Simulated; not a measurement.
The system is HfOs.

```
Os Hf
1.0
     3.23900    0.00000    0.00000
     0.00000    3.23900    0.00000
     0.00000    0.00000    3.23900
Os Hf
1 1
Direct
  0.50000 0.50000 0.50000
  0.00000 0.00000 0.00000
```

Base run:

```yaml
Program: an electronic-structure code
Functional: r2SCAN0
Potentials_or_basis: built-in PAW
Cutoff: "500 eV (not typed: the program's choice for these potentials)"
k_mesh: 5 × 5 × 5
Occupations: fermi-dirac, width 0.05 eV
Spin: no spin polarisation
```

Its results: band gap on the k mesh 1.62 eV, indirect (least direct gap 1.92 eV); pressure 0.2 GPa.

Problem. The run is repeated on the same cell with these changes: functional from r2SCAN0 to r2SCAN. What comes out?

Solution. Band gap on the k mesh 0.42 eV, direct; pressure 1.7 GPa.

r2SCAN0 gives the wider gap, since exact exchange removes part of the self-interaction.

Caveats: odd divisions of the mesh miss points on the zone boundary, where band edges often lie, so the gap on the mesh can be too wide; spin-orbit coupling is left out, which moves the levels of the heavy elements; the PAW data sets come from PBE, with cores solved anew for the run's functional, which leaves a small shift of forces and pressure; the density of states is complete only up to the lowest level of the last band computed; the thresholds are loose for stress (some runs).

A k mesh can miss the band edges.

Of two timed runs behind this (inputs of 2 atoms), the shorter took 2.4 s of wall time and the longer 27 s, on 2 threads of Arm Neoverse V1. Launch command: `dft run input.yaml --threads 2 --pin off --max-ram 5632MiB --backend cpu --events-out ev --progress --plain --runs-dir out`. The hosts were shared, and the program was a development build.
